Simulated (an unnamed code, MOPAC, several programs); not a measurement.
**Many methods on one cell: LaO₂H (P2_1/m)**

An 8-atom cell of LaO₂H (P2_1/m) from a materials database, relaxed with r2SCAN in the unnamed code, was computed with several methods. It is monoclinic, P2_1/m (No. 11); conventional cell a = 4.448 Å, b = 3.943 Å, c = 6.425 Å, β = 107.3°, 13.44 Å³ an atom. La has 7 O at 2.40–2.63 Å; H has 1 O at 0.96 Å; O has 4 La at 2.40–2.43 Å; O has 1 H at 0.96 Å and 3 La at 2.55–2.63 Å. The values are computed, spin-unpolarised, and not measurements.

```
La H O
1.0
     4.44754    0.00000    0.00656
     0.00000    3.94250    0.00000
    -1.92158    0.00000    6.13058
La H O
2 2 4
Direct
  0.33016 0.75000 0.69285
  0.66984 0.25000 0.30715
  0.02175 0.25000 0.93068
  0.97825 0.75000 0.06932
  0.24033 0.25000 0.46230
  0.75967 0.75000 0.53770
  0.24192 0.25000 0.94008
  0.75808 0.75000 0.05992
```

Gaps and times are for a single point on this cell; volume and bulk modulus come from each method's own relaxation or energy curve at fixed shape, which is too stiff where a cell has free coordinates or axes. Times are rough, from shared hosts (Arm Neoverse V1), and each method has its own mesh and cell size. A double dagger marks a value from a curve with shape and coordinates held. PM6 (MOPAC): levels, charges or heat of formation failed a check of plausibility, so no values are given. A star marks a curve whose lowest point is an end point. PM6 (MOPAC), PM7 (MOPAC) treat a cluster of cells at its zone centre, which samples few k points: where these miss a band edge, the gap comes out too large for that reason alone. Gaps from k meshes are read at a limited set of points (mesh, symmetry points, PBE's band edges), so each method's own least gap may be somewhat smaller. xTB and the PM methods were fitted mostly to molecules, and can miss a solid's gap by electronvolts. d marks a direct gap, i an indirect one (no mark: not told apart), a dash a value that wasn't computed or didn't pass its checks.

```tsv
method	kind	gap (eV)	own volume (Å³/atom)	bulk modulus (GPa)	atoms computed	processor time
light PBE (260 eV, its own mesh)	light plane-wave	3.82 i	–	–	8	2 s
PM7 (MOPAC)	semi-empirical	11.70	12.09*‡	–	96	–
PBE	semilocal	3.94 i	13.65	116‡	8	18 s
PM6 (MOPAC)	semi-empirical	–	–	–	96	–
r2SCAN	semilocal	4.40 i	13.44	126‡	8	44 s
```

Against r2SCAN (4.40 eV) the nearest gap at the points sampled is that of PBE (-0.46 eV) and the farthest that of PM7 (MOPAC) (+7.29 eV). r2SCAN is only a yardstick of convenience: semilocal gaps usually lie below measured ones, which GLLB-SC and hybrids aim to mend.

Volumes against r2SCAN's: PBE +1.5 %.

Runs without a result: GFN1-xTB (tblite) (single point), GFN2-xTB (tblite) (single point), GLLB-SC (GPAW) (single point).

Spin-orbit coupling is left out.
